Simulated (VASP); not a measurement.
Input of a VASP 6.6.1 run:

File INCAR:

```
PREC     = Accurate       # precision mode
ENCUT    = 450            # plane-wave cutoff, eV
EDIFF    = 1E-6           # SCF threshold, eV
ISMEAR   = 0              # smearing method
SIGMA    = 0.05           # smearing width, eV
LREAL    = False          # projectors in reciprocal space
LASPH    = True           # aspherical terms in the spheres
NELM     = 150            # most SCF steps
ALGO     = All            # electronic algorithm
ISIF     = 2              # what is computed and relaxed
LWAVE    = False          # write WAVECAR
LCHARG   = False          # write CHGCAR
ISPIN    = 2              # spin polarisation
MAGMOM   = 5 5 0 0 0 0 0 0 # initial moments
LORBIT   = 11             # projections on sites
LMAXMIX  = 4              # l up to which the mixer works
LDAU     = True           # DFT+U
LDAUTYPE = 2            
LDAUL    = 2 -1 -1        # shell
LDAUU    = 4 0 0          # U, eV
LDAUJ    = 0 0 0        
LDAUPRINT= 1            
GGA      = PS             # functional
ISYM     = 0            
KPAR     = 4
```

File KPOINTS:

```
regular mesh
0
Gamma
  9 9 7
```

Contents of POSCAR:

```
NaFeO2
1.0
    1.5093693300      0.8714347900      5.3113561300
   -1.5093693300     -0.8714347800     10.6227122600
    0.0000000000     -3.4857391400     10.6227122600
Fe Na O
2 2 4
Direct
    0.5000000000      0.5000000000      0.0000000000
    0.5000000000      0.5000000000      0.5000000000
    0.0000000000      0.0000000000      0.0000000000
    0.0000000000      0.0000000000      0.5000000000
    0.2220000000      0.2220000000      0.0000000000
    0.7780000000      0.7780000000      0.0000000000
    0.2220000000      0.2220000000      0.5000000000
    0.7780000000      0.7780000000      0.5000000000
```

Potentials or basis: VASP PAW PBE potentials, release 64 (Fe, Na_pv, O).

Command:

```sh
$ cat potpaw_PBE.64/Fe/POTCAR potpaw_PBE.64/Na_pv/POTCAR potpaw_PBE.64/O/POTCAR > POTCAR
$ mpirun -np 4 vasp_std > vasp.out
```

(1) What does it give for the largest force?

(2) Predict the site moments.

(3) What does it give for the net moment?

Results:

(1) 3.511 eV/Å.

(2) Fe +4.31; Na +0.01; O +0.28 μB.

(3) 10.00 μB per cell.

Caveat: the PAW data sets were made with another functional, which shifts forces and pressure a little; only a ferromagnetic start was run, and an antiferromagnetic order may lie lower in energy.

The PBEsol+U single point behind this (8 atoms in its input) took 43 min of wall time on 4 MPI ranks of Intel Xeon Platinum 8488C (Sapphire Rapids). The host was shared, so the time is rough.
